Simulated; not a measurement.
# ScS: properties at the relaxed cell

An exercise on one series of results from a longer session: the logs are not shown, and one member is left open.

Method: DFT r2SCAN, scalar-relativistic, plane waves, PAW.

1 further run of the same task is left out (set aside as unsound or not needed).

## The structure to begin with

The structure is cubic, space group Fm-3m (No. 225). The conventional cell has a = 5.209 Å, b = 5.209 Å, c = 5.209 Å, α = 90.00°, β = 90.00°, γ = 90.00°. Sc (site symmetry m-3m) has 6 S at 2.60 Å as nearest neighbours. Around S (site symmetry m-3m) lie 6 Sc at 2.60 Å.

As a file:

```xyz
2
Lattice="0.0000 2.6047 2.6047 2.6047 0.0000 2.6047 2.6047 2.6047 0.0000" Properties=species:S:1:pos:R:3 pbc="T T T"
Sc    2.6047    2.6047    2.6047
S     0.0000    0.0000    0.0000
```

It is the result of an earlier relaxation at this level (volume 17.67 Å³/atom; gap on the mesh: none (metal)).

The first run:

Contents of input.yaml:

```yaml
crystal:
  lattice:
    - [0.0, 2.6046902401, 2.6046902401]
    - [2.6046902401, 0.0, 2.6046902401]
    - [2.6046902401, 2.6046902401, 0.0]
  atoms:
    - { symbol: Sc, position: [0.5, 0.5, 0.5] }
    - { symbol: S, position: [0.0, 0.0, 0.0] }
basis:
  ecutwfc: 500
kpoints:
  mp_grid: { grid: [14, 14, 14] }
  band_path:
    path:
      - [[0.0, 0.0, 0.0], [0.5, 0.0, 0.5], [0.625, 0.25, 0.625]]
      - [[0.375, 0.375, 0.75], [0.0, 0.0, 0.0], [0.5, 0.5, 0.5], [0.5, 0.25, 0.75], [0.5, 0.0, 0.5]]
    npoints: 14
hamiltonian:
  xc: r2scan
scf:
  occupations: { method: gaussian, width: 0.1 }
  n_extra_bands: 6
output:
  forces: true
  stress: true
  eigenvalues: true
  populations: true
  dos: { projected: true, de: 0.02, nscf_kmesh: { grid: [21, 21, 21] } }
  bader: true
  write_density: true
  write_potential: true
  elf: true
  volumetric_format: npy
```

Run with:

```console
> dft run input.yaml --threads 1 --pin off --max-ram 2560MiB --backend cpu --events-out ev --progress --plain --runs-dir out
```

Among the steps run: Bands, states and charges; Volume × 0.97; Volume × 1.03; The cell scaled to 0.94 of its volume; Point at V/V0 = 1.06.

One table of the session follows, with a row left open; its other results are not shown here.

It belongs to the step «Equation of state». 

| volume (Å³/atom) | energy above the lowest point (meV/atom) | pressure (GPa) |
| --- | --- | --- |
| 16.611 | 23.4 | 7.49 |
| 17.141 | ? | ? |
| 17.671 | 0.0 | -0.01 |
| 18.201 | 5.1 | -2.96 |
| 18.732 | 19.2 | -5.47 |

**Question.** Estimate the row for volume (Å³/atom) = 17.141.

Worked estimate for «energy above the lowest point (meV/atom)». A straight line through the neighbours (16.611, 23.4) and (17.671, 0.0) gives 23.4 + (0.0 − 23.4) × (17.141 − 16.611) / (17.671 − 16.611) = 11.7; a parabola fitted to 3 rows on both sides gives 6.1.

The run gave: energy above the lowest point (meV/atom): 5.5; pressure (GPa): 3.44. In «energy above the lowest point (meV/atom)» the line misses by +6.2 and the parabola by +0.6.

To keep in mind: Spin polarisation is off in the runs that give these values; a magnetic solution could lie lower.

Wall-clock times with 2 atoms in the input, where recorded: r2SCAN single point (5 runs), 7.7 to 26 s each; r2SCAN cell relaxation, 27 s. They ran on one thread (processor not recorded). This isn't a like-for-like benchmark. The program was a development build.
